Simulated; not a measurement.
## GaAs: one atom moved over a plane

These are results of DFT PBEsol, scalar-relativistic, plane waves, PAW, not measurements. Settings: plane waves to 420 eV, k-mesh 12×12×6 (Γ-centred), Gaussian smearing 0.05 eV. No spin polarisation. Energies are free energies at this smearing, counted from the undisturbed cell; pressure is positive in compression.

The starting cell (relaxed at this level; this wurtzite form isn't the usual structure):

```yaml
crystal:
  lattice:
    - [3.98908, 0.00000, 0.00000]
    - [-1.99454, 3.45464, 0.00000]
    - [0.00000, 0.00000, 6.57634]
  atoms:
    - { symbol: Ga, position: [0.33333, 0.66667, 0.99999] }
    - { symbol: Ga, position: [0.66667, 0.33333, 0.49999] }
    - { symbol: As, position: [0.33333, 0.66667, 0.37401] }
    - { symbol: As, position: [0.66667, 0.33333, 0.87401] }
```

Atom 3 (As) is moved by p along (1.000, 0.000, 0.000) and q along (0.000, 0.000, 1.000) (Å), all else fixed. Points are written (p, q).

Energy above the undisturbed cell in eV/cell (a dash: not computed):

```
 p \ q  -0.600  -0.300  0.000  0.300  0.600
-0.600    2.96    1.44   1.80   3.08   4.46
-0.300    3.38       –      –      –      –
 0.000    3.58       –   0.00      –   1.12
 0.300    3.38       –      –      –      –
 0.600    2.96    1.44   1.80   3.08   4.46
```

Pressure in GPa:

```
 p \ q  -0.600  -0.300  0.000  0.300  0.600
-0.600     9.5     4.3    6.0   10.6   15.3
-0.300    11.2       –      –      –      –
 0.000    12.0       –    0.0      –    3.6
 0.300    11.2       –      –      –      –
 0.600     9.5     4.3    6.0   10.6   15.3
```

Gap on the k-mesh in eV:

```
 p \ q  -0.600  -0.300  0.000  0.300  0.600
-0.600    0.00    0.00   0.07   0.00   0.00
-0.300    0.00       –      –      –      –
 0.000    0.00       –   0.43      –   0.00
 0.300    0.00       –      –      –      –
 0.600    0.00    0.00   0.07   0.00   0.00
```

Where the gap reads zero the k-mesh, chosen for the insulator, is on the coarse side.

Cost: 9 runs of about 14 core-minutes in all, on Intel Xeon Processor @ 2.70GHz (shared hosts).